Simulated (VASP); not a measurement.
# Optical spectrum of independent particles for 6 systems

PBE, spin-orbit coupling, independent-particle dielectric function, VASP 6.6.1. Cutoff, mesh and other numerical settings are chosen for each system.

| System | Space group | ε at zero frequency, electronic | Direct gap on the mesh (eV) |
|---|---|---|---|
| MgI₂ | P-3m1 | 5.00 | 3.28 |
| KI | Cmcm | 3.08 | 3.46 |
| CuI | P4/nmm | 6.42 | 1.42 |
| CuI | P-3m1 | 6.35 | 1.44 |
| CuI | Cmcm | 5.94 | 0.99 |
| PbI₂ | P-3m1 | 7.78 | 1.55 |

Limits: The pull between electron and hole is left out; ε is a mean over the tensor's diagonal, which can differ by direction outside cubic crystals; the onset follows the functional's gap, which semilocal functionals make too small; not each row is the stable structure of its compound or element; the meshes are coarse for spectra: peaks stand apart that denser ones merge, and ε at zero frequency can come out too high, most of all with small gaps.

## Input for PbI₂ (P-3m1)

INCAR:
```
ALGO = Normal
CSHIFT = 0.1
EDIFF = 1E-7
ENCUT = 280
GGA = PE
GGA_COMPAT = F
ISMEAR = 0
KPAR = 4
LASPH = T
LCHARG = F
LOPTICS = T
LSORBIT = T
LWAVE = T
MAGMOM = 9*0
NBANDS = 68
NEDOS = 2000
PREC = Accurate
SIGMA = 0.02
```

KPOINTS:
```
k-points
0
Gamma
  8 8 6
```

POSCAR:
```
PbI2
1.0
    4.5550000000      0.0000000000      0.0000000000
   -2.2775000000      3.9447457142      0.0000000000
    0.0000000000      0.0000000000      6.9770000000
Pb I
1 2
Direct
    0.0000000000      0.0000000000      0.0000000000
    0.6666666667      0.3333333333      0.7350000000
    0.3333333333      0.6666666667      0.2650000000
```

Commands:
```
cat potpaw_PBE.64/Pb_d/POTCAR potpaw_PBE.64/I/POTCAR > POTCAR
mpirun -np 4 vasp_ncl > vasp.out
```

Cost: 6 timed runs behind this (inputs of 3 to 4 atoms) took 12 s to 2.8 min of wall time each (median 2 min), on 4 MPI ranks of AMD EPYC 9R45 (Zen 5) or Intel Xeon 6975P-C (Granite Rapids). The hosts were shared with other jobs, which can slow a run.
